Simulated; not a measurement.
TiC under changes of volume

One of the cells (10.158 Å³/atom); the others are scaled copies at fixed shape and fractional positions:

```
Ti C
1.0
     0.00000    2.16572    2.16572
     2.16572    0.00000    2.16572
     2.16572    2.16572    0.00000
Ti C
1 1
Direct
  0.00000 0.00000 0.00000
  0.50000 0.50000 0.50000
```

The cell is a database's computed one.

```yaml
Program: an electronic-structure code
Functional: r2SCAN
Potentials_or_basis: all-electron LAPW, scalar-relativistic
Cutoff: 313 eV (chosen from the basis error)
Basis_error_allowed: 0.001 eV/atom
k_mesh: 11 × 11 × 11
Occupations: fermi-dirac, width 0.05 eV
Spin: no spin polarisation
```

| volume (Å³/atom) | energy over the lowest point (meV/atom) | pressure (GPa) |
| --- | --- | --- |
| 9.548 | 30.19 | 17.5 |
| 9.752 | 12.32 | 10.8 |
| 9.955 | 2.51 | 4.8 |
| 10.158 | 0.00 | -0.7 |
| 10.361 | ? | ? |
| 10.564 | 14.13 | -10.1 |
| 10.767 | 29.58 | -14.2 |

Task: What does the run at 10.361 Å³/atom give?

Result: Energy over the lowest point 4.08 meV/atom; pressure -5.6 GPa.

Worked out: A Birch-Murnaghan fit of order 3 (a polynomial in V^(-2/3)) to the other rows has its minimum at 10.13 Å³/atom with B0 = V·E''(V) = 263 GPa and B' = 3.9. It gives 4.07 meV/atom at 10.361 Å³/atom, against the run's 4.08, and -dE/dV = -5.6 GPa, against -5.6.

Energies are extrapolated to zero smearing.

The runs don't all hold the same shells in valence.

Time and hardware: 7 timed runs behind this (r2SCAN single point; inputs of 2 atoms) took 11 to 12 s of wall time each (median 11 s), on one thread of Arm Neoverse V1. Launch command: `dft run input.yaml --threads 1 --pin off --max-ram 3072MiB --backend cpu --events-out ev --progress --plain --runs-dir out`. The hosts were shared, so the times are rough. The program was a development build.
